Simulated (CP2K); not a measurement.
## TiAs under changes of volume

One of the cells (17.663 Å³/atom); the others are scaled copies at fixed shape and fractional positions:

```
As Ti
1.0
     3.68019    0.00000    0.00000
    -1.84009    3.18714    0.00000
     0.00000    0.00000    6.02367
As Ti
2 2
Cartesian
  0.0000 2.1248 1.5059
  1.8401 1.0624 4.5178
  0.0000 0.0000 0.0000
  0.0000 0.0000 3.0118
```

The cell is a database's computed one.

| Quantity | Value |
| --- | --- |
| Program | CP2K 2026.2 |
| Functional | PBE |
| Potentials or basis | POTENTIAL_UZH As GTH-PBE-q5, Ti GTH-PBE-q12; TZVP-MOLOPT-PBE-GTH basis |
| Density cutoff | 6123 eV |
| k mesh | 8 × 8 × 5 |
| Occupations | fermi-dirac, width 0.05 eV |
| Spin | no spin polarisation |

```csv
volume (Å³/atom),energy over the lowest point (meV/atom),pressure (GPa)
16.603,41.33,10.7
16.957,21.52,7.4
17.310,?,?
17.663,1.44,1.9
18.017,0.00,-0.5
18.370,3.52,-2.6
18.723,11.52,-4.5
```

Problem. What does the run at 17.310 Å³/atom give?

Solution. Energy over the lowest point 8.37 meV/atom; pressure 4.5 GPa.

Worked out: A Birch-Murnaghan fit of order 3 (a polynomial in V^(-2/3)) to the other rows has its minimum at 17.94 Å³/atom with B0 = V·E''(V) = 117 GPa and B' = 4.0 at fixed shape and positions, which overstates the stiffness. It gives 8.45 meV/atom at 17.310 Å³/atom, against the run's 8.37, and -dE/dV = 4.5 GPa, against 4.5.

Energies are extrapolated to zero smearing.

Caveats: the basis of atomic orbitals isn't converged, which shifts pressures, moduli and gaps.

Run times: 7 timed runs behind this (PBE single point; inputs of 4 atoms) needed 1.7 to 2.9 min of wall time each (median 1.9 min), on one thread of Intel Xeon Platinum 8488C (Sapphire Rapids). Launch command: `OMP_NUM_THREADS=1 cp2k.psmp -i tias_eos.inp -o tias_eos.out`. The hosts were shared, so the times are rough.
